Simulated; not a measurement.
## Levels of theory for LiLuO₂ (I4_1/amd)

All numbers come from an electronic-structure code. (Simulation; no magnetic order is allowed.)

The cell is LiLuO₂ (I4_1/amd) from a database structure; cell and atoms were relaxed with r2SCAN. Space group I4_1/amd (No. 141), tetragonal; a = 4.355 Å, c = 9.982 Å in the conventional setting, 11.83 Å³ an atom. Around Li lie 4 O at 2.19 Å; around Lu lie 6 O at 2.19–2.25 Å; around O lie 2 Li at 2.19 Å and 3 Lu at 2.19–2.25 Å.

```
CELL_PARAMETERS angstrom
-2.17765 2.17765 4.99077
2.17765 -2.17765 4.99077
2.17765 2.17765 -4.99077
ATOMIC_POSITIONS crystal
Li 0.25000 0.75000 0.50000
Li 0.50000 0.50000 0.00000
Lu 0.00000 0.00000 0.00000
Lu 0.75000 0.25000 0.50000
O 0.77489 0.77489 0.00000
O 0.22511 0.22511 0.00000
O 0.52489 0.02489 0.50000
O 0.97511 0.47511 0.50000
```

Relaxed lattice by functional, symmetry kept:
```json
{"functional": "PBE", "k mesh": "8×8×8", "a (Å)": "4.377", "c (Å)": "10.190", "volume (Å³/atom)": "12.20"}
{"functional": "r2SCAN", "k mesh": "8×8×8", "a (Å)": "4.355", "c (Å)": "9.982", "volume (Å³/atom)": "11.83"}
```

Band edges at fixed r2SCAN geometry:
```csv
level,k mesh,gap (eV),kind,edges,least direct gap (eV),rough cost
PBE,8×8×8,4.01,direct,Γ,4.01,30 core-seconds
PBE+SOC,8×8×8,3.85,direct,Γ,3.85,2.9 core-minutes
r2SCAN,8×8×8,4.62,direct,Γ,4.62,40 core-seconds
HSE06,6×6×6,5.89,direct,Γ,5.89,13 core-minutes
PBE0,6×6×6,6.61,direct,Γ,6.61,13 core-minutes
```
PBE: smearing of 0.02 eV; the others have fixed occupations.
Wave cutoffs: 420 eV, 500 eV (r2SCAN).
Costs come from shared machines and give only the order; PBE's includes the band path. The runs had 4 threads of Arm Neoverse V2, on a shared host.

HSE06 gives a direct gap of 5.89 eV at Γ. Spin-orbit coupling changes the PBE gap by -0.167 eV, to 3.85 eV.

r2SCAN covers 32 % of the step from PBE to HSE06, while HSE06 needs about 19 times r2SCAN's rough cost (on a coarser mesh). For gaps to 0.1 eV, spin-orbit coupling (up to 0.167 eV on PBE's least or direct gap) has to be included. All these functionals give a gap of the same kind, direct.

Only the levels marked +SOC include spin-orbit coupling.
